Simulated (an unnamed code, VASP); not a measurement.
**Two plane-wave programs on LiBr**

```
CELL_PARAMETERS angstrom
4.09266 0.00000 0.00000
-2.04633 3.54434 0.00000
0.00000 0.00000 6.59486
ATOMIC_POSITIONS crystal
Li 0.66667 0.33333 0.87702
Li 0.33333 0.66667 0.37702
Br 0.66667 0.33333 0.49798
Br 0.33333 0.66667 0.99798
```

Alike in both runs: functional PBE; dispersion D3(BJ); k mesh 6 × 6 × 4; occupations gaussian, width 0.02 eV; no spin polarisation.

The unnamed code relaxed the structure, and its values are those at the end. VASP's run is a single point on that final structure, the one shown.

|  | VASP | unnamed code |
| --- | --- | --- |
| version | VASP 6.6.1 | unnamed code |
| potentials or method | VASP PAW PBE potentials, release 64 (Li_sv, Br) | scalar-relativistic, plane waves, PAW |
| plane-wave cutoff (eV) | 520 | 420 |
| valence electrons in the cell | 20 | 20 |

```tsv
	VASP	unnamed code	unnamed code less VASP
gap on the k mesh at the Fermi level (eV)	5.10	5.10	-0.005
least direct gap on the mesh (eV)	5.10	5.10	-0.005
```

The unnamed code warned: «structure_snapped_to_symmetry».

 A k mesh can miss the band edges. A hybrid or GW would open this gap; PBE tends to underestimate it.

How long it took:

|  | unnamed code | VASP |
| --- | --- | --- |
| wall time | 12 s | not given |
| run on | 1 thread | 1 core |
| processor | Arm Neoverse V2 | AMD EPYC 7571 |
| launch command | `dft run input.yaml --threads 1 --pin off --max-ram 2048MiB --backend cpu --events-out ev --progress --plain --runs-dir out` | `mpirun -np 1 vasp_std > vasp.out` |

Each time is that of a single run on a shared host, so it is rough. The unnamed code's time covers its whole relaxation, of 4 steps. The unnamed code was a development build. These times show the scale of the cost.
